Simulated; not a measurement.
# WS$_{2}$: Li interstitial

Level of theory: DFT PBE, scalar-relativistic, plane waves, PAW. (420 eV cutoff, 2×2×2 k-mesh, shifted by half a step, Gaussian smearing of 0.01 eV, collinear spin in charge 0 alone)

Host crystal, relaxed:

```
W S
1.0
     1.59387    0.92022    7.47445
    -1.59387    0.92022    7.47445
     0.00000   -1.84045    7.47445
W S
1 2
Direct
  0.00068 0.00068 0.00068
  0.40407 0.40407 0.40407
  0.26395 0.26395 0.26395
```

Supercell of 48 atoms, rows in host cell vectors: 1 1 -3; 1 -3 1; -3 1 1. Atoms relax at the host's cell, keeping the symmetry that the supercell leaves at the site. The cell is small, so energies carry finite-size errors of tenths of an eV. The host's Kohn–Sham gap is 1.64 eV. Atoms are taken from and returned to the elements' standard states. Charged cells are corrected for image charges with the computed static dielectric tensor (mean 8.8) and aligned with the host's potential at far atoms (alignment terms reach 0.05 eV). No band-filling term is added, and the Fermi level counts from the host's valence band top.

Spin-orbit coupling is left out, which matters for the bands and energies of heavy elements.

Defect: Li interstitial at (0.812, 0.844, 0.844) of the host cell.

(1) What is the formation energy of the neutral defect?

(2) Does the neutral defect carry a moment, and how do its surroundings relax?

(3) Charges +1, 0 were computed. Which is stable where in the gap?

Results:

(1) -0.07 eV.

(2) It changes the cell's moment by 0.50 μB (a fraction, from partly filled bands). The nearest neighbours before are 2 S at 2.81 Å, 1 S at 2.82 Å, 3 S at 2.87 Å; after relaxation the atoms near the site are 3 S at 2.67 Å, 3 S at 2.97 Å, 1 W at 3.51 Å; the largest move is 0.23 Å.

(3) Among the charges computed the stable one is +1 at the valence band top, changing to 0 at 1.55 eV. In charge 0 the cell has partly filled bands: a level of the defect may be part filled, the carrier may sit in the host's bands, or levels may cross between the k points, so transitions that involve it are doubtful. Other sites of the defect weren't tried. Levels between neighbouring charges: (+1/0) 1.55 eV.

Time and hardware: 5 of the runs behind this took 3.3 to 85 s of wall time each (median 14 s), on 1 to 10 threads of various Intel Xeon processors (where recorded). Among them: PBE single point (48 atoms), 14 s on 4 threads; PBE relaxation (49 atoms), 85 s on 4 threads. Launch command of the longest: `dft run input.yaml --threads 4 --pin off --max-ram 6144MiB --backend cpu --events-out ev --progress --plain --runs-dir out`. This isn't a like-for-like benchmark. Some machines were shared, and the program was a development build.
